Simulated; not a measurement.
The cell comes from COD entry 1537360, which wasn't checked; take it as a given geometry. It differs from other determinations. The listed cell was then made from it by scaling, straining or moving an atom.

An input for TaS2: DFT, PBE, all-electron LAPW, scalar-relativistic.

Command: `dft run input.yaml --threads 1 --pin off --max-ram 6144MiB --backend cpu --events-out ev --progress --plain --runs-dir out` The run took 2.2 min on 1 thread of Arm Neoverse V1, with other jobs on the host, peak memory 1.1 GiB.

```yaml
crystal:
  lattice:
    - [3.3500021206, -0.0335000212, -0.0335000212]
    - [-1.7040129297, 2.9179369498, -0.0122618588]
    - [-0.0586, -0.0586, 5.86]
  atoms:
    - { symbol: Ta, position: [0.0, 0.0, 0.0] }
    - { symbol: S, position: [0.3333333333, 0.6666666667, 0.25] }
    - { symbol: S, position: [0.6666666667, 0.3333333333, 0.75] }
kpoints:
  mp_grid: { grid: [9, 9, 5] }
  band_path:
    path:
      - [0.0, 0.0, 0.0]
      - [0.0, 0.0, 0.5]
      - [-0.5, 0.5, 0.0]
      - [0.0, 0.0, 0.0]
      - [0.0, -0.5, 0.0]
      - [-0.5, 0.0, 0.5]
      - [0.0, 0.0, 0.0]
      - [-0.5, 0.0, 0.0]
      - [0.0, -0.5, 0.5]
    npoints: 5
scf:
  occupations: { method: fermi_dirac, width: 0.03 }
hamiltonian:
  xc: pbe
  pseudopotentials: { kind: all_electron, lapw: { basis_error: 0.001 } }
output:
  forces: true
  stress: true
  eigenvalues: true
```

The results part of the log:

```
SCF 1 converged in 8 iterations: F = -446297.415713 eV  dr2 = 6.27e-9
NSCF: frozen V_eff on 41 k-points
SCF converged after 8 iterations
Free energy (F): -446297.415713 eV
Harris-Foulkes:  -446297.415713 eV  (|F-HF|=6.93e-9)
Internal energy: -446297.410539 eV  (E = F + TS)
E sigma→0 (E₀):  -446297.413126 eV
Entropy (-TS):   -0.005174 eV (-1.725 meV/atom)
Fermi energy:    13.247274 eV
--- Per-component energies (eV) ---
  E_band       = -6983.853918
  E_kinetic    = 495766.850406
  E_xc         = -10021.321815
  E_electrostatic = -932042.939130  (all electrons and nuclei)
  E_smearing   = -0.005174  (= −TS)
  E_closure    = 0.000000  (closes the sum)
  E_atoms      = -446276.534439  (free atoms, spherical and without spin; not in F)
  Σ components = -446297.415713   (vs F -446297.415713, Δ=0.00e0)
  Basis errors (estimates in eV, not in F): energy 4.8e-4 per atom: plane waves 4.3e-4 (2.5e-4 summed), levels above the bands 5.0e-126, relativity 2.6e-8, radial functions 4.8e-5, core shells 4.4e-8; eigenvalues (radial functions only) 1.5e-6; not estimated: angular momenta, meshes, grids; target (lapw.basis_error) 1.0e-3; muffin-tin radii S 1.026 Å, Ta 1.377 Å
--- Forces (eV/Å), atoms counted from 1 ---
  atom   1  Ta     0.00000000     0.00000000     0.00000000
  atom   2  S      0.14190944     0.29011482     1.23926530
  atom   3  S     -0.14190944    -0.29011482    -1.23926530
  max |Σ_I F_I| component: 0.00e0 eV/Å
--- Stress (GPa, compression-positive) ---
        6.501880       0.510848       1.195777
        0.510848       8.746084       2.432896
        1.195777       2.432896      12.418377
  P = ⅓ Tr σ = 9.2221 GPa (92.221 kbar)
--- Band table (eV; the first three rows and the last of 203) ---
  k-point 0: bands = ["-382.8565", "-382.8531", "-382.8253", "-204.4188", "-204.4157", "-204.3928", "-204.3856", "-204.3844", "-192.6052", "-192.6052", "-137.3809", "-137.3809", "-137.3788", "-137.3788", "-137.3660", "-137.3660", "-55.4757", "-21.9947", "-21.9632", "-21.9336", "-7.3338", "-7.3021", "-7.2867", "-7.2848", "-7.2751", "-7.2634", "-7.2623", "-1.9175", "0.1786", "6.2596", "8.8622", "9.0913", "11.9039", "12.3768", "12.5186", "13.1322", "13.4099", "13.5339", "17.2624", "17.3874", "18.4235", "18.8459", "21.9539"]
  k-point 1: bands = ["-382.8565", "-382.8531", "-382.8253", "-204.4188", "-204.4157", "-204.3928", "-204.3856", "-204.3844", "-192.6052", "-192.6052", "-137.3809", "-137.3809", "-137.3788", "-137.3788", "-137.3660", "-137.3660", "-55.4757", "-21.9947", "-21.9632", "-21.9336", "-7.3338", "-7.3021", "-7.2867", "-7.2848", "-7.2751", "-7.2634", "-7.2623", "-1.8394", "0.0168", "6.6019", "8.8737", "9.0993", "11.0786", "12.3222", "12.4727", "13.1253", "13.4006", "14.0244", "17.3844", "17.5421", "18.4355", "19.3560", "22.0498"]
  k-point 2: bands = ["-382.8565", "-382.8531", "-382.8253", "-204.4188", "-204.4157", "-204.3928", "-204.3856", "-204.3844", "-192.6052", "-192.6052", "-137.3809", "-137.3809", "-137.3788", "-137.3788", "-137.3660", "-137.3660", "-55.4757", "-21.9948", "-21.9632", "-21.9336", "-7.3339", "-7.3021", "-7.2867", "-7.2848", "-7.2751", "-7.2634", "-7.2623", "-1.6842", "-0.2641", "7.3313", "8.8927", "9.1126", "9.9215", "12.2363", "12.4063", "13.1102", "13.3839", "14.4375", "17.5922", "17.8092", "18.6338", "20.2051", "22.1666"]
  k-point 202: bands = ["-382.8565", "-382.8531", "-382.8253", "-204.4188", "-204.4157", "-204.3928", "-204.3856", "-204.3844", "-192.6052", "-192.6052", "-137.3809", "-137.3809", "-137.3788", "-137.3788", "-137.3660", "-137.3660", "-55.4631", "-22.2053", "-22.0492", "-21.9317", "-7.3180", "-7.3162", "-7.2894", "-7.2815", "-7.2715", "-7.2648", "-7.2631", "-0.3205", "0.3937", "6.8566", "7.7233", "8.8912", "9.0634", "10.1616", "10.8760", "13.0126", "15.3072", "16.0817", "17.1556", "18.1305", "19.5077", "19.8602", "21.5495"]
```
